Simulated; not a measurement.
**What a change of settings does to a run on ZnCu**

The cell is COD entry 9008814, as deposited and not checked against the literature; nothing was relaxed.

First run: DFT, PBE, PAW with the program's default frozen-core files, fully relativistic files with spin-orbit coupling.

Command: `dft run input.yaml --threads 1 --pin off --max-ram 2048MiB --backend cpu --events-out ev --progress --plain --runs-dir out` The run took 12 s on 1 thread of AMD EPYC 9R45 96-Core Processor (Zen 5), with other jobs on the host, peak memory 0.72 GiB.

```yaml
crystal:
  lattice:
    - [2.945, 0.0, 0.0]
    - [0.0, 2.945, 0.0]
    - [0.0, 0.0, 2.945]
  atoms:
    - { symbol: Zn, position: [0.5, 0.5, 0.5] }
    - { symbol: Cu, position: [0.0, 0.0, 0.0] }
kpoints:
  mp_grid: { grid: [14, 14, 14] }
  band_path:
    path:
      - [0.0, 0.0, 0.0]
      - [0.0, 0.5, 0.0]
      - [0.5, 0.5, 0.0]
      - [0.0, 0.0, 0.0]
      - [0.5, 0.5, 0.5]
      - [0.0, 0.5, 0.0]
      - [0.5, 0.5, 0.5]
      - [0.5, 0.5, 0.0]
    npoints: 5
scf:
  occupations: { method: fermi_dirac, width: 0.05 }
hamiltonian:
  xc: pbe
  pseudopotentials: { kind: paw_fr }
output:
  forces: true
  stress: true
  eigenvalues: true
  efg: { contact_densities: true }
  write_density: true
  write_potential: true
  elf: true
  volumetric_format: npy
magnetization:
  noncollinear: true
  spin_orbit: true
```

Result: converged; pressure 2.23 GPa; 10 SCF iterations.

The input is then changed:

```diff
@@ -8,5 +8,5 @@
     - { symbol: Cu, position: [0.0, 0.0, 0.0] }
 kpoints:
-  mp_grid: { grid: [14, 14, 14] }
+  mp_grid: { grid: [9, 9, 9] }
   band_path:
     path:
@@ -22,4 +22,5 @@
 scf:
   occupations: { method: fermi_dirac, width: 0.05 }
+  eigensolver: { kind: davidson }
 hamiltonian:
   xc: pbe
@@ -37,3 +38,5 @@
   noncollinear: true
   spin_orbit: true
+basis:
+  precision: f64
```

(1) Predict the outcome of the changed run.

## Answers

(1) It converged; energy at zero smearing +8.6 meV/atom from the first run; pressure 2.53 GPa; 10 SCF iterations.
